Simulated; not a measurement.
CsCl: a vibration from a frozen displacement

Theory: DFT PBE, scalar-relativistic, plane waves, PAW. The runs took a 420 eV cutoff, a Γ-centred 6×6×6 mesh and Fermi–Dirac smearing (0.1 eV). Spin–orbit coupling is left out, which matters for the heavy elements here. No spin polarisation. Energies are free energies at this smearing, counted from the undisturbed cell; pressure is positive in compression.

Reference structure (as given, not relaxed at this level; it stands at 0.3 GPa; this rock-salt form isn't the usual structure):

```
CELL_PARAMETERS angstrom
0.00000 3.51000 3.51000
3.51000 0.00000 3.51000
3.51000 3.51000 0.00000
ATOMIC_POSITIONS crystal
Cs 0.00000 0.00000 0.00000
Cl 0.50000 0.50000 0.50000
```

Every Cs atom is moved by x along the Cartesian unit vector (0.707, 0.707, 0.000); the cell and all other atoms stay fixed. The cell's volume is 86.49 Å³; the moved atoms weigh 132.905 u together and the others 35.450 u. Some rows repeat others by symmetry and weren't run.

```csv
x (Å),ΔE (meV/cell),total force on the moved atoms along the move (eV/Å),pressure (GPa)
-0.1000,4.41,0.0887,0.3532
-0.0875,3.37,0.0774,0.3443
-0.0750,2.48,0.0662,0.3366
-0.0625,1.72,0.0552,0.3301
-0.0500,1.10,0.0440,0.3247
-0.0375,0.62,0.0330,0.3206
-0.0250,0.27,0.0219,0.3176
-0.0125,0.07,0.0110,0.3158
0.0000,0.00,0.0000,0.3152
0.0125,0.07,-0.0110,0.3158
0.0250,0.27,-0.0219,0.3176
0.0375,0.62,-0.0330,0.3206
0.0500,1.10,-0.0440,0.3247
0.0625,1.72,-0.0552,0.3301
0.0750,2.48,-0.0662,0.3366
0.0875,3.37,-0.0774,0.3443
0.1000,4.41,-0.0887,0.3532
```

Question: What frequency belongs to this motion?

Answer: The force constant is k = −dF/dx = 0.882 eV/Å², from the parabola through x = -0.0125, 0 and 0.0125. In every cell the moved atoms swing against the rest, so the mass is μ = m₁m₂/(m₁ + m₂) = 27.985 u, and ν̃ = 521.5 cm⁻¹ × √(|k|/μ) = 93 cm⁻¹. To first order in x, and within 1 %, the force on every atom lies along the move and, within each of the two groups, in proportion to the atom's mass, so this is itself a mode at the zone centre of this cell, taken without macroscopic field (the transverse frequency in a polar insulator).

Question: How far does the harmonic law reach?

Answer: At x = -0.100 Å, kx²/2 = 4.41 meV against the computed 4.41 meV (+0.0 %): the well is still close to harmonic there.

Cost: 9 runs of about 1.2 core-minutes in all, on Arm Neoverse N1 (shared hosts).